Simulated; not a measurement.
## LiBr under changes of volume

One of the cells (20.812 Å³/atom); the others are scaled copies at fixed shape and fractional positions:

```
CELL_PARAMETERS angstrom
0.00000 2.75065 2.75065
2.75065 0.00000 2.75065
2.75065 2.75065 0.00000
ATOMIC_POSITIONS crystal
Br 0.50000 0.50000 0.50000
Li 0.00000 0.00000 0.00000
```

| Quantity | Value |
| --- | --- |
| Program | unnamed code |
| Functional | PBE |
| Potentials or basis | built-in PAW |
| Cutoff | 420 eV (not typed: the program's choice for these potentials) |
| k mesh | 8 × 8 × 8 |
| Occupations | fermi-dirac, width 0.05 eV |
| Spin | no spin polarisation |

```tsv
volume (Å³/atom)	energy over the lowest point (meV/atom)	pressure (GPa)	gap on the mesh (eV)
19.563	?	?	?
19.979	3.66	1.3	5.12
20.395	1.06	0.7	5.03
20.812	0.00	0.1	4.94
21.228	0.30	-0.4	4.85
21.644	1.84	-0.8	4.77
22.060	4.48	-1.2	4.70
```

Problem. What does the run at 19.563 Å³/atom give?

Solution. Energy over the lowest point 7.95 meV/atom; pressure 2.0 GPa; gap on the mesh 5.22 eV.

Worked out: A Birch-Murnaghan fit of order 3 (a polynomial in V^(-2/3)) to the other rows has its minimum at 20.92 Å³/atom with B0 = V·E''(V) = 26 GPa and B' = 4.5. It gives 7.96 meV/atom at 19.563 Å³/atom, against the run's 7.95, and -dE/dV = 2.0 GPa, against 2.0. A straight line through the other rows of the gap, of slope -4.28 eV per unit of ln V (its deformation potential), extrapolates to 5.21 eV, against the run's 5.22.

Energies are extrapolated to zero smearing.

Spin-orbit coupling on Br is left out.

Cost: 7 timed runs behind this (PBE single point; inputs of 2 atoms) took 1.4 to 2.5 s of wall time each (median 1.8 s), on one thread of Intel Xeon at 2.3 GHz. Launch command: `dft run input.yaml --threads 1 --pin off --max-ram 3584MiB --backend cpu --events-out ev --progress --plain --runs-dir out`. The hosts were shared with other jobs. The program was a development build.
